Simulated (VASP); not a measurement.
The system is TlBi2.

```
Bi Tl
1.0
     5.70866    0.00000    0.00000
    -2.85433    4.94385    0.00000
     0.00000    0.00000    3.39376
Bi Tl
2 1
Direct
  0.33333 0.66667 0.50000
  0.66667 0.33333 0.50000
  0.00000 0.00000 0.00000
```

The cell is a database's computed one.

```yaml
Program: VASP 6.6.1
Task: relaxation of cell and atoms
Functional: revPBE
Dispersion: D4
Potentials_or_basis: VASP PAW PBE potentials, release 64 (Bi_d, Tl_d)
Cutoff: 600 eV
k_mesh: 6 × 6 × 8
Occupations: fermi-dirac, width 0.05 eV
Spin: no spin polarisation
```

At the start: pressure -1.3 GPa; volume 31.93 Å³/atom.

Q: Where does the relaxation end?

A: Over 3 steps the energy falls by 3.8 meV/atom and the volume is 30.99 Å³/atom (-2.9 %); space group P6/mmm (No. 191, to 0.05 Å).

Step by step:
| step | energy change (eV) | largest force (eV/Å) | pressure (GPa) | volume (Å³) |
| --- | --- | --- | --- | --- |
| 1 | 0.0000 | 0.0000 | -1.26 | 95.78 |
| 2 | -0.0109 | 0.0000 | 0.30 | 92.36 |
| 3 | -0.0115 | 0.0000 | 0.00 | 92.96 |

Final structure:
```cif
data_structure
_symmetry_space_group_name_H-M 'P 1'
_symmetry_Int_Tables_number 1
_cell_length_a 5.6551
_cell_length_b 5.6551
_cell_length_c 3.3564
_cell_angle_alpha 90.000
_cell_angle_beta 90.000
_cell_angle_gamma 120.000
_cell_volume 92.96
loop_
_atom_site_label
_atom_site_type_symbol
_atom_site_fract_x
_atom_site_fract_y
_atom_site_fract_z
_atom_site_occupancy
Bi1 Bi 0.33333 0.66667 0.50000 1
Bi2 Bi 0.66667 0.33333 0.50000 1
Tl1 Tl 0.00000 0.00000 0.00000 1
```

Caveat: the PAW data sets were made with another functional, which shifts forces and pressure a little; pairwise dispersion overbinds metals, which lowers pressure and volume.

Timing: the revPBE+D4 cell relaxation behind this (3 atoms in its input) took 3.2 min (wall time) on one MPI rank of Intel Xeon 6975P-C (Granite Rapids). The command was `mpirun -np 1 vasp_std > vasp.out`. The host was shared with other jobs, which can slow a run.
